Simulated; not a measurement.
NbB₂: frozen-core PAW against all-electron methods

```
CELL_PARAMETERS angstrom
3.11000 0.00000 0.00000
-1.55500 2.69334 0.00000
0.00000 0.00000 3.27000
ATOMIC_POSITIONS crystal
Nb 0.00000 0.00000 0.00000
B 0.33333 0.66667 0.50000
B 0.66667 0.33333 0.50000
```

Atom numbers follow the list: Nb1, B2, B3.

The geometry is COD entry 1510778, unchecked; take it as a test cell.

Spin polarisation is left out, and whether a magnetic state lies lower isn't shown here.

Methods: DFT, PBE, PAW with the program's default frozen-core files, scalar-relativistic; DFT, PBE, all-electron PAW with datasets made for the crystal, scalar-relativistic; DFT, PBE, all-electron LAPW, scalar-relativistic.

For PAW: a Γ-centred 15×15×13 k mesh, Fermi–Dirac smearing of 0.08 eV, cutoff 420 eV, no spin polarisation. The crystal-made all-electron datasets (AE datasets) take a cutoff of 320 eV at this cell. LAPW targets a basis error of 1 meV/atom. The runs share mesh, smearing and spin set-up. Plane-wave (PAW) pressures include the program's estimate of the Pulay term.

Stress and pressure are positive in compression.

No spin–orbit coupling: at heavy atoms the gradients can be off by tens of per cent for that reason.

In a metal, gradients converge slowly with the k mesh: the values move by tens of per cent from one mesh to another, at times in sign, so only the comparison on one mesh counts.

Levels count from the Fermi level.

```csv
quantity,PAW,AE datasets,LAPW
pressure (GPa),4.70,4.71,4.70
stress xx (GPa),3.02,3.01,3.00
stress zz (GPa),8.08,8.10,8.10
highest filled level at Γ (eV),-3.043,-3.044,-3.044
lowest empty level at Γ (eV),1.246,1.248,1.248
highest filled level at A (eV),-1.215,-1.215,-1.215
highest filled level at K (eV),-3.728,-3.728,-3.728
lowest empty level at K (eV),0.019,0.019,0.019
field gradient Vzz at Nb1 (10²¹ V/m²),4.21,4.17,–
```

PAW's pressure differs from the LAPW value by about 0.01 GPa or less.

Run times: 3 timed runs behind this (inputs of 3 atoms) took 19 to 32 s of wall time each, on one thread of Intel Xeon Platinum 8488C (Sapphire Rapids). Launch command: `dft run input.yaml --threads 1 --pin off --max-ram 4096MiB --backend cpu --events-out ev --progress --plain --runs-dir out`. The hosts were shared, so the times are rough. The program was a development build.
